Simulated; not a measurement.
A 12-atom cell of TiO2 (P4_2/mnm) from a materials database at its r2SCAN geometry, run at 2 levels of theory. Calculated for a static, non-magnetic cell.

The HSE06 input:
```yaml
crystal:
  lattice:
    - [-2.9535196236, 3.2504361872, 3.2504360682]
    - [2.9535196236, -3.2504361872, 3.2504360682]
    - [2.9535196236, 3.2504361872, -3.2504360682]
  atoms:
    - { symbol: Ti, position: [0.5000559504, 0.7500559504, 0.75] }
    - { symbol: Ti, position: [0.4999440496, 0.2499440496, 0.25] }
    - { symbol: Ti, position: [0.0, 0.0, 0.5] }
    - { symbol: Ti, position: [0.0, 0.5, 0.0] }
    - { symbol: O, position: [0.3045877962, 0.3045830631, 0.499995267] }
    - { symbol: O, position: [0.19541554, 0.2500033397, 0.9454122003] }
    - { symbol: O, position: [0.3045877962, 0.8045925292, 4.733e-06] }
    - { symbol: O, position: [0.8045911394, 0.2500033397, 0.5545877997] }
    - { symbol: O, position: [0.1954088606, 0.7499966603, 0.4454122003] }
    - { symbol: O, position: [0.80458446, 0.7499966603, 0.0545877997] }
    - { symbol: O, position: [0.6954122038, 0.1954074708, 0.999995267] }
    - { symbol: O, position: [0.6954122038, 0.6954169369, 0.500004733] }
kpoints:
  mp_grid: { grid: [4, 4, 4] }
  band_path:
    path:
      - [0.0, 0.0, 0.0]
      - [0.5, -0.5, 0.5]
      - [0.4564127127, -0.4564127127, 0.5435872873]
      - [-0.4564127127, 0.4564127127, 0.4564127127]
      - [0.0, 0.5, 0.0]
      - [0.25, 0.25, 0.25]
      - [0.5, 0.0, 0.0]
      - [0.0, 0.0, 0.5]
    npoints: 1
hamiltonian:
  xc: hse06
scf:
  occupations: { method: fixed }
  n_extra_bands: 7
output:
  forces: true
  stress: true
  eigenvalues: true
```

Main results, then, where recorded, the levels near the gap in eV from the Fermi energy (columns number the bands from 0), one row a point of the path (Γ, X, F₀, Σ₀, R, W, S, T):
```
Crystal: 12 atoms, lattice volume = 124.820 Å³
Symmetry: 8 space group operations
Space group: Imma (ITA 74)
```
```
Basis set: ecut = 420 eV, 2425 PW (Γ)
k-points: 18 of 64
Exchange kernel: α = 0.2500, screened, ω = 0.2079 Å⁻¹, Wigner–Seitz truncation, v(0) = 1046.1291 eV·Å³, q-mesh 4×4×4
hybrid outer 1: dexx = +1.481e-1 eV, tail = 4.61e-4 eV
hybrid outer 2: dexx = +7.004e-5 eV, tail = 2.63e-7 eV, Δε = 1.04e-2 eV, ΔF = 8.38e-3 eV/Å
hybrid outer 3: dexx = +5.068e-8 eV, tail = 1.38e-8 eV, Δε = 2.00e-4 eV, ΔF = 1.46e-4 eV/Å
hybrid SCF converged: 3 outer / 18 inner (+4 warm-up)
Free energy (F): -14551.644485 eV
Fermi energy:    8.189901 eV
--- Forces (eV/Å), atoms counted from 1 ---
  atom   1  Ti      0.00000      0.00000    -0.00035
  atom   2  Ti      0.00000      0.00000      0.00035
  atom   3  Ti      0.00000      0.00000      0.00000
  atom   4  Ti      0.00000      0.00000      0.00000
  atom   5  O     -0.00015      0.00000      0.15089
  atom   6  O       0.00000    -0.15087    -0.00014
  atom   7  O       0.00015      0.00000      0.15089
  atom   8  O       0.00000      0.15087    -0.00014
  atom   9  O       0.00000    -0.15087      0.00014
  atom  10  O       0.00000      0.15087      0.00014
  atom  11  O     -0.00015      0.00000    -0.15089
  atom  12  O       0.00015      0.00000    -0.15089
--- Stress (GPa, compression-positive) ---
       -3.229535       0.000000       0.000000
        0.000000      -2.621955       0.000000
        0.000000       0.000000      -2.621864
  P = ⅓ Tr σ = -2.8245 GPa (-28.245 kbar)
```
```tsv
band_45	band_46	band_47	band_48	band_49	band_50
-0.444	-0.444	0.000	3.382	3.694	3.993
-1.434	-1.133	-1.133	3.404	3.404	4.112
-1.509	-1.162	-1.162	3.448	3.448	4.125
-1.509	-1.162	-1.162	3.448	3.448	4.125
-1.318	-0.702	-0.702	3.811	3.811	4.242
-0.910	-0.910	-0.910	4.131	4.131	4.131
-1.123	-0.813	-0.813	3.422	3.422	4.117
-1.318	-0.702	-0.702	3.811	3.811	4.242
```

HSE06 gives a direct gap of 3.38 eV at Γ. The lowest empty level at X lies only 22 meV higher, so the place of the conduction bottom isn't settled.

Question: Another run on the same cell gave
```
Basis set: ecut = 420 eV, 2425 PW (Γ)
k-points: 18 of 64
hybrid outer 1: dexx = +1.865e-1 eV, tail = 5.74e-4 eV
hybrid outer 2: dexx = +1.485e-4 eV, tail = 4.75e-7 eV, Δε = 1.19e-2 eV, ΔF = 6.73e-3 eV/Å
hybrid outer 3: dexx = +7.619e-8 eV, tail = 2.12e-8 eV, Δε = 2.68e-4 eV, ΔF = 7.86e-5 eV/Å
hybrid SCF converged: 3 outer / 18 inner (+4 warm-up)
Free energy (F): -14553.299601 eV
Fermi energy:    7.791147 eV
--- Forces (eV/Å), atoms counted from 1 ---
  atom   1  Ti      0.00000      0.00000    -0.00032
  atom   2  Ti      0.00000      0.00000      0.00032
  atom   3  Ti      0.00000      0.00000      0.00000
  atom   4  Ti      0.00000      0.00000      0.00000
  atom   5  O     -0.00017      0.00000      0.15160
  atom   6  O       0.00000    -0.15156    -0.00014
  atom   7  O       0.00017      0.00000      0.15160
  atom   8  O       0.00000      0.15156    -0.00014
  atom   9  O       0.00000    -0.15156      0.00014
  atom  10  O       0.00000      0.15156      0.00014
  atom  11  O     -0.00017      0.00000    -0.15160
  atom  12  O       0.00017      0.00000    -0.15160
--- Stress (GPa, compression-positive) ---
       -3.363418       0.000000       0.000000
        0.000000      -2.772841       0.000000
        0.000000       0.000000      -2.773423
  P = ⅓ Tr σ = -2.9699 GPa (-29.699 kbar)
```
```tsv
band_45	band_46	band_47	band_48	band_49	band_50
-0.417	-0.417	0.000	4.141	4.458	4.759
-1.418	-1.114	-1.114	4.163	4.163	4.879
-1.494	-1.144	-1.144	4.208	4.208	4.892
-1.494	-1.144	-1.144	4.208	4.208	4.892
-1.313	-0.696	-0.696	4.576	4.576	5.014
-0.906	-0.906	-0.906	4.903	4.903	4.903
-1.109	-0.809	-0.809	4.181	4.181	4.891
-1.313	-0.696	-0.696	4.576	4.576	5.014
```
Which level of theory gave it?

Answer: It is PBE0, judged by the exchange loop and the size of the gap (a near hybrid could fit too), on 4×4×4; the blocks that differ from the first input, but for the band path:
```yaml
hamiltonian:
  xc: pbe0
```
With PBE0 the gap is 4.14 eV and direct, at Γ. The lowest empty level at X lies only 22 meV higher, so the place of the conduction bottom isn't settled. The mean pressure at these positions is -3.0 GPa, compression counted positive. The stress of a hybrid is loosely converged here.

Totals of different functionals can't be compared.

The meshes of the hybrids are coarse, so their gaps aren't converged to the digits shown.

Wall times with 12 atoms in the input: PBE band structure, 5.1 s; r2SCAN relaxation, 11 s; PBE relaxation, 14 s; PBE0 single point, 67 s; HSE06 single point, 71 s. They ran on one NVIDIA H100 GPU, with 2 threads of AMD EPYC 7R13 (Zen 3). The times give a sense of scale, and aren't a controlled comparison. The hosts were shared, and the program was a development build.
